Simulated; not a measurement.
**NiO2 under changes of volume**

One of the cells (10.443 Å³/atom); the others are scaled copies at fixed shape and fractional positions:

```
Ni O
1.0
     2.79878    0.00000    0.00000
    -1.39939    2.42382    0.00000
     0.00000    0.00000    4.61827
Ni O
1 2
Direct
  0.00000 0.00000 0.50000
  0.33333 0.66667 0.29396
  0.66667 0.33333 0.70604
```

The cell comes from a database or a generator and needn't be the stable form of this composition.

```yaml
Program: an electronic-structure code
Functional: PBE
Potentials_or_basis: all-electron LAPW, scalar-relativistic
Cutoff: 476 eV (chosen from the basis error)
Basis_error_allowed: 0.001 eV/atom
k_mesh: 11 × 11 × 6
Occupations: fermi-dirac, width 0.05 eV
Spin: collinear spin, ferromagnetic start
Starting_moments: "[1.0, 0.0, 0.0] μB"
```

| volume (Å³/atom) | energy over the lowest point (meV/atom) | pressure (GPa) | gap on the mesh (eV) | largest force (eV/Å) |
| --- | --- | --- | --- | --- |
| 9.816 | 38.42 | 16.9 | 1.04 | 0.859 |
| 10.025 | 19.84 | 11.7 | 1.02 | 0.532 |
| 10.234 | ? | ? | ? | ? |
| 10.443 | 1.26 | 2.9 | 0.97 | 0.044 |
| 10.652 | 0.00 | -0.9 | 0.95 | 0.298 |
| 10.861 | 3.34 | -4.2 | 0.93 | 0.532 |
| 11.070 | 10.81 | -7.2 | 0.91 | 0.748 |

Question: What does the run at 10.234 Å³/atom give?

Answer: Energy over the lowest point 7.68 meV/atom; pressure 7.0 GPa; gap on the mesh 0.99 eV; largest force 0.232 eV/Å.

Worked out: A Birch-Murnaghan fit of order 3 (a polynomial in V^(-2/3)) to the other rows has its minimum at 10.60 Å³/atom with B0 = V·E''(V) = 184 GPa and B' = 4.6 at fixed shape and positions, which overstates the stiffness. It gives 7.68 meV/atom at 10.234 Å³/atom, against the run's 7.68, and -dE/dV = 7.0 GPa, against 7.0. A straight line through the other rows of the gap, of slope -1.1 eV per unit of ln V, gives 0.99 eV, against the run's 0.99.

Energies are extrapolated to zero smearing.

Caveats: an odd mesh through Γ misses points on the zone boundary, where band edges often lie; the starting moments weren't kept.

Time and hardware: 7 timed runs behind this (PBE single point; inputs of 3 atoms) needed 11 to 12 s of wall time each (median 12 s), on 4 threads of AMD EPYC 9R45 (Zen 5). Launch command: `dft run input.yaml --threads 4 --pin off --max-ram 10240MiB --backend cpu --events-out ev --progress --plain --runs-dir out`. The hosts were shared with other jobs. The program was a development build.
